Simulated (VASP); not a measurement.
Set up this calculation in VASP 6.6.1, as the native input.

```yaml
Task: single point
Functional: PBE
Potentials_or_basis: VASP PAW PBE potentials, release 64 (Ni, Ti_sv, H)
Cutoff: 520 eV
k_mesh: 8 × 8 × 7
Occupations: fermi-dirac, width 0.05 eV
Spin: collinear spin, ferromagnetic start
Starting_moments: "[1.0, 1.0, 1.0, 1.0, 0.0, 0.0] μB"
Further_INCAR_settings: ALGO = Normal; EDIFF = 1e-07; NBANDS = 36
```

The structure of TiNiH lies in POSCAR:

```
TiNiH
1.0
    1.6690910000     -4.7477900000      0.0000000000
    1.6690910000      4.7477900000      0.0000000000
    0.0000000000      0.0000000000      3.8405000000
Ni Ti H
2 2 2
Direct
    0.4297590000      0.5951220000      0.2587970000
    0.5897220000      0.4101410000      0.7644030000
    0.1488940000      0.8628500000      0.2589260000
    0.8692960000      0.1486300000      0.7518880000
    0.9016650000      0.0637810000      0.2503260000
    0.0855170000      0.9259900000      0.7508700000
```

The cell comes from a database or a generator and needn't be the stable form of this composition.

The cell isn't the ideal one: atoms moved at random, drawn with an rms of 0.05 Å.

One way to write it, as run:

INCAR

```
PREC     = Accurate       # precision mode
ENCUT    = 520            # plane-wave cutoff, eV
EDIFF    = 1E-7           # SCF threshold, eV
ISMEAR   = -1             # smearing method
SIGMA    = 0.05           # smearing width, eV
LREAL    = False          # projectors in reciprocal space
LASPH    = True           # aspherical terms in the spheres
NELM     = 100            # most SCF steps
ALGO     = Normal         # electronic algorithm
ISIF     = 2              # what is computed and relaxed
LWAVE    = False          # write WAVECAR
LCHARG   = False          # write CHGCAR
ISPIN    = 2              # spin polarisation
MAGMOM   = 1 1 1 1 0 0    # initial moments
LORBIT   = 11             # projections on sites
LMAXMIX  = 4              # l up to which the mixer works
GGA      = PE             # functional
NBANDS   = 36             # bands
```

KPOINTS

```
Automatic mesh
0
Gamma
  8 8 7
```

Potentials or basis: VASP PAW PBE potentials, release 64 (Ni, Ti_sv, H).

Run with:

```console
$ cat potpaw_PBE.64/Ni/POTCAR potpaw_PBE.64/Ti_sv/POTCAR potpaw_PBE.64/H/POTCAR > POTCAR
$ mpirun -np 1 vasp_std > vasp.out
```

It gave:

- Pressure: 1.1 GPa
- Largest force: 0.743 eV/Å
- Band gap on the k mesh: none (metal or under the smearing width)
- Net moment: 0.00 μB per cell
- Valence electrons inside the program's atomic spheres: Ni 9.52, 9.51; Ti 10.18; H 0.59

Run time: 32 min on 1 thread of Intel(R) Xeon(R) Platinum 8488C (Sapphire Rapids) (shared host), peak memory 0.79 GiB.
